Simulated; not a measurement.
All numbers below come from an electronic-structure code, DFT PBE, scalar-relativistic, plane waves, PAW. Settings: cutoff 420 eV, Γ-centred meshes spaced at most about 0.3 Å⁻¹ (2π included), Gaussian smearing. No spin polarisation.

Temperature and zero-point effects are left out.

Question: Which of these relaxed structures of InGa₂N₃ is the lowest in energy?
A.

```
CELL_PARAMETERS angstrom
3.33062 0.00000 0.00000
-1.66531 2.88440 0.00000
0.00000 0.00000 8.21989
ATOMIC_POSITIONS crystal
In 0.33333 0.66667 0.33194
Ga 0.00000 0.00000 0.98960
Ga 0.66667 0.33333 0.67426
N 0.00000 0.00000 0.75043
N 0.66667 0.33333 0.43829
N 0.33333 0.66667 0.06548
```

B.

```
CELL_PARAMETERS angstrom
3.12285 0.00000 0.00000
-1.56143 2.70447 0.00000
0.00000 0.00000 7.68570
ATOMIC_POSITIONS crystal
In 0.00000 0.00000 0.00000
Ga 0.66667 0.33333 0.34119
Ga 0.33333 0.66667 0.65882
N 0.33333 0.66667 0.18717
N 0.00000 0.00000 0.50000
N 0.66667 0.33333 0.81283
```

Answer: A. The other, B, lies 0.37 eV/atom higher. Forms: A P3m1; B P-3m1. Counting N atoms around Ga and In (those within 1.25 times the shortest such distance or 1.15 times the sum of covalent radii, 1.27 where that leaves under three): A has In 4, Ga 4; B has In 6, Ga 6. Both come from invented guesses. Shaken at random and relaxed again, A came back. The lowest form computed isn't among them: it has In and Ga ordered on wurtzite sites, space group Cmc2_1 (No. 36), 13.0 Å³/atom, is reached from a Materials Project cell and lies 61 meV/atom below the best shown.

Cells without such a test can be saddle points. Some candidate types were left out of the draw beforehand, so a known form may be missing.
